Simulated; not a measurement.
**Varying the input for MnB₂**

All trials start from this input:

```yaml
crystal:
  lattice:
    - [3.0050015855, 0.0, 0.0]
    - [-1.5025007928, 2.6024077115, 0.0]
    - [0.0, 0.0, 3.038]
  atoms:
    - { symbol: Mn, position: [0.0, 0.0, 0.0], spin: 4.0 }
    - { symbol: B, position: [0.3333333333, 0.6666666667, 0.5] }
    - { symbol: B, position: [0.6666666667, 0.3333333333, 0.5] }
basis:
  ecutwfc: 420
kpoints:
  mp_grid: { grid: [6, 6, 6] }
hamiltonian:
  xc: pbe
scf:
  occupations: { method: gaussian, width: 0.1 }
  lower_state_search: "off"
output:
  forces: true
  stress: true
  eigenvalues: true
  populations: true
magnetization:
  spin_polarized: true
```

Command:

```bash
dft run input.yaml --threads 1 --pin off --max-ram 1331MiB --backend cpu --events-out ev --progress --plain --runs-dir out
```

The run converges in 14 SCF iterations on 28 irreducible k-points: pressure -10.14 GPa, no gap, cell moment 1.94 μB.

Settings here are deliberately varied, not converged. Each trial's input is given as a difference from the reference's; energies are extrapolated to zero smearing where there is one, and pressure is positive in compression. Charged cells sit in a uniform background, and their pressures hang on that convention.

Trial 1:

```diff
 crystal:
   atoms:
-    - { symbol: Mn, position: [0.0, 0.0, 0.0], spin: 4.0 }
+    - { symbol: Mn, position: [0.0, 0.0, 0.0], spin: 2.07 }
 basis:
-  ecutwfc: 420
+  ecutwfc: 280
 kpoints:
-  mp_grid: { grid: [6, 6, 6] }
+  mp_grid: { grid: [1, 1, 7] }
 hamiltonian:
-  xc: pbe
+  xc: r2scan
 scf:
-  occupations: { method: gaussian, width: 0.1 }
+  occupations: { method: gaussian, width: 0.063 }
+  max_iter: 80
+  convergence: { dr2_threshold: "1e-4 eV" }
```

The run converges in 12 SCF iterations on 4 irreducible k-points: pressure 13.18 GPa (unreliable at so low a cutoff), no gap, cell moment 2.14 μB. It warns that the cutoff lies under the recommended one, 500 eV for these potentials; that the SCF threshold is loose for the forces; that the state wasn't tested for a lower one; that the SCF threshold is loose for the stress.

Trial 2:

```diff
 crystal:
   atoms:
-    - { symbol: Mn, position: [0.0, 0.0, 0.0], spin: 4.0 }
+    - { symbol: Mn, position: [0.0, 0.0, 0.0], spin: 1.0 }
 basis:
-  ecutwfc: 420
+  ecutwfc: "9 Ha"
 kpoints:
-  mp_grid: { grid: [6, 6, 6] }
+  mp_grid: { grid: [3, 3, 4] }
 hamiltonian:
-  xc: pbe
+  xc: pbesol
 scf:
-  occupations: { method: gaussian, width: 0.1 }
+  occupations: { method: fermi_dirac, width: "600 K" }
+  mixing: { beta: 0.41, ndim: 4, preconditioner: local_kerker, q_tf: 1.0 }
+  initial_density: { chi_scale: 0, normalization: atom }
+  max_iter: 78
```

The run converges in 11 SCF iterations on 9 irreducible k-points: pressure -12.23 GPa (unreliable at so low a cutoff), no gap, cell moment 1.67 μB. It warns that the cutoff lies under the recommended one, 420 eV for these potentials.

Trial 3:

```diff
 crystal:
   atoms:
-    - { symbol: Mn, position: [0.0, 0.0, 0.0], spin: 4.0 }
+    - { symbol: Mn, position: [0.0, 0.0, 0.0], spin: 2.07 }
 kpoints:
-  mp_grid: { grid: [6, 6, 6] }
+  mp_grid: { grid: [3, 3, 2], shift: [0, 0, 0.5] }
 hamiltonian:
-  xc: pbe
+  xc: rpbe
 scf:
-  occupations: { method: gaussian, width: 0.1 }
+  occupations: { method: cold, width: 0.011 }
+  max_iter: 60
```

The run converges in 17 SCF iterations on 3 irreducible k-points: pressure 4.02 GPa, cell moment 2.78 μB. It warns that the state wasn't tested for a lower one.

Trial 4 (volume scaled far):

```diff
 crystal:
   lattice:
-    - [3.0050015855, 0.0, 0.0]
-    - [-1.5025007928, 2.6024077115, 0.0]
-    - [0.0, 0.0, 3.038]
+    - [5.138480431, 0.0, 0.0]
+    - [-2.5692402155, 4.45005459, 0.0]
+    - [0.0, 0.0, 5.194906926]
   atoms:
-    - { symbol: Mn, position: [0.0, 0.0, 0.0], spin: 4.0 }
+    - { symbol: Mn, position: [0.0, 0.0, 0.0], spin: 2.07 }
 basis:
-  ecutwfc: 420
+  ecutwfc: "11 Ha"
 hamiltonian:
+  dispersion: d3bjatm
 scf:
+  max_iter: 64
```

The run converges in 17 SCF iterations on 28 irreducible k-points: pressure -9.37 GPa, no gap, cell moment 4.29 μB. It warns that the cutoff lies under the recommended one, 420 eV for these potentials.

Trial 5:

```diff
 crystal:
   atoms:
-    - { symbol: Mn, position: [0.0, 0.0, 0.0], spin: 4.0 }
+    - { symbol: Mn, position: [0.0, 0.0, 0.0], spin: 2.07 }
-basis:
-  ecutwfc: 420
+basis: {}
 hamiltonian:
+  pseudopotentials: { kind: nc }
 scf:
-  occupations: { method: gaussian, width: 0.1 }
+  occupations: { method: cold }
+accuracy: low
```

The run converges in 16 SCF iterations on 28 irreducible k-points: at 1306 eV, the cutoff that these potentials take when none is typed, pressure -9.97 GPa, no gap, cell moment 1.96 μB. It warns that the state wasn't tested for a lower one.

Trial 6:

```diff
 crystal:
   atoms:
-    - { symbol: Mn, position: [0.0, 0.0, 0.0], spin: 4.0 }
+    - { symbol: Mn, position: [0.0, 0.0, 0.0], spin: 2.07 }
+total_charge: -40
 hamiltonian:
-  xc: pbe
+  xc: lda
+  dispersion: d3bj
 scf:
+  max_iter: 52
```

The run converges in 16 SCF iterations on 28 irreducible k-points: pressure 1401 GPa (with the neutralising background of the charged cell), no gap, cell moment 0.00 μB. It warns that the dispersion damping is borrowed from another functional; that the starting moments were lost.

Wall times with 3 atoms in the input: PBEsol single point, 2.3 s; RPBE single point, 3.2 s; r2SCAN single point, 4.2 s; PBE single point (2 runs), 5.9 to 21 s each; PBE+D3(BJ)+ATM single point, 14 s; LDA+D3(BJ) single point, 23 s. They ran on one thread (processor not recorded). Each time covers all that its run computed. The program was a development build.
